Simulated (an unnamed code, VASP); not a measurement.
**RbCl in VASP and in the unnamed code**

Contents of POSCAR:

```
RbCl
1.0
    3.9359705100      0.0000000000      0.0000000000
    0.0000000000      3.9950100676      0.0000000000
    0.0000000000      0.0000000000      3.9359705100
Rb Cl
1 1
Direct
    0.0000000000      0.0000000000      0.0000000000
    0.5000000000      0.5000000000      0.5000000000
```

File INCAR.step1:

```
PREC = Accurate
ENCUT = 520
ISMEAR = 0
SIGMA = 0.05
LREAL = F
LASPH = T
NELM = 100
NBANDS = 15
GGA = PE
ALGO = Normal
EDIFF = 1E-4
LWAVE = T
LCHARG = F
```

File INCAR.step2:

```
PREC = Accurate
ENCUT = 520
EDIFF = 1E-7
ISMEAR = 0
SIGMA = 0.05
LREAL = F
LASPH = T
NELM = 100
ALGO = Normal
ISIF = 2
LWAVE = F
LCHARG = F
METAGGA = R2SCAN
LMIXTAU = T
NBANDS = 15
ISTART = 1
```

Contents of KPOINTS:

```
regular mesh
0
Gamma
  6 6 6
```

Input for the unnamed code:

```yaml
crystal:
  lattice:
    - [3.93597051, 0.0, 0.0]
    - [0.0, 3.9950100676, 0.0]
    - [0.0, 0.0, 3.93597051]
  atoms:
    - { symbol: Rb, position: [0.0, 0.0, 0.0] }
    - { symbol: Cl, position: [0.5, 0.5, 0.5] }
basis:
  ecutwfc: 500
kpoints:
  mp_grid: { grid: [6, 6, 6] }
hamiltonian:
  xc: r2scan
scf:
  occupations: { method: gaussian, width: 0.05 }
output:
  forces: true
  stress: true
  eigenvalues: true
```

Change from the starting cell: strain +0.0150 x Voigt [0, 1, 0, 0, 0, 0], atoms carried along.

Alike in both runs: task single point; functional r2SCAN; k mesh 6 × 6 × 6; occupations gaussian, width 0.05 eV; no spin polarisation.

```csv
,VASP,unnamed code
version,VASP 6.6.1,unnamed code
potentials or method,"VASP PAW PBE potentials, release 64 (Rb_sv, Cl)","scalar-relativistic, plane waves, PAW"
plane-wave cutoff (eV),520,500
valence electrons in the cell,16,16
```

VASP gave:

```
gap on the k mesh at the Fermi level (eV)       : 5.66
least direct gap on the mesh (eV)               : 5.75
pressure (GPa)                                  : -0.4
largest component of the traceless stress (GPa) : 0.35
```

Question: What did the unnamed code give for the same quantities?

Answer: gap on the k mesh at the Fermi level (eV): 5.65; least direct gap on the mesh (eV): 5.74; pressure (GPa): -0.3; largest component of the traceless stress (GPa): 0.35.

With one functional, cell and mesh, what is left measures potentials, basis and numerics.

Caveats: the PAW data sets were made with another functional, which shifts forces and pressure a little (VASP). A k mesh can miss the band edges.

Run times:

- unnamed code: 5.5 s of wall time on 1 thread (processor not recorded), started by `dft run input.yaml --threads 1 --pin off --max-ram 1228MiB --backend cpu --events-out ev --progress --plain --runs-dir out`.

Each run was timed once on a host shared with other jobs, which can slow it. A time includes anything else that the run computed. The unnamed code was a development build. These times show the scale of the cost.
